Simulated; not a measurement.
LuSe: convergence with cutoff

The system is LuSe.

```
CELL_PARAMETERS angstrom
0.00000 2.78800 2.78800
2.78800 0.00000 2.78800
2.78800 2.78800 0.00000
ATOMIC_POSITIONS crystal
Lu 0.99806 0.99833 0.00280
Se 0.50483 0.49308 0.49643
```

The cell isn't the ideal one: atoms moved at random, drawn with an rms of 0.02 Å.

```yaml
Program: an electronic-structure code
Task: convergence study
Functional: PBEsol
Potentials_or_basis: all-electron LAPW, scalar-relativistic
Cutoff: 80 eV
Density_cutoff: 320 eV
Basis_error_allowed: 0.001 eV/atom
k_mesh: 5 × 5 × 5
Occupations: fermi-dirac, width 0.05 eV
Spin: no spin polarisation
```

These are the settings of the first run; the series varies cutoff, with any setting tied to it.

Hardware: 1 thread of Arm Neoverse V1 (shared host).

| cutoff | energy less the tightest run, at zero smearing (meV/atom) | pressure (GPa) | largest force (eV/Å) | SCF cycles | CPU time (s) | peak memory (GiB) |
| --- | --- | --- | --- | --- | --- | --- |
| 80 eV | 310.48 | 3.10 | 0.228 | 8 | 22 | 0.31 |
| 110 eV | 75.86 | 0.13 | 0.232 | 8 | 24 | 0.32 |
| 140 eV | 21.71 | -0.62 | 0.234 | 9 | 31 | 0.33 |
| 180 eV | 4.46 | -0.87 | 0.234 | 8 | 32 | 0.34 |
| 230 eV | 0.68 | -0.92 | 0.234 | 8 | 38 | 0.37 |
| 290 eV | 0.07 | -0.93 | 0.234 | 8 | 50 | 0.4 |
| 360 eV | 0.01 | -0.93 | 0.234 | 8 | 67 | 0.49 |
| 450 eV | 0.00 | -0.93 | 0.235 | 8 | 110 | 0.59 |
| 560 eV | 0.00 | -0.93 | 0.235 | 8 | 160 | 0.77 |

Against the tightest run, the energy stays within 1 meV/atom from 230 eV on; the pressure stays within 0.1 GPa from 180 eV on; the largest force stays within 0.005 eV/Å from 110 eV on. The tightest run that finished is the yardstick and may itself not be fully converged.

Caveat, for the tightest run too: the k mesh is coarse (spacing up to 0.39 Å⁻¹), so the values aren't converged; the k mesh is thin for a metal, which can move the energy by tens of meV per atom. Spin-orbit coupling is left out, which matters for the levels of Lu.
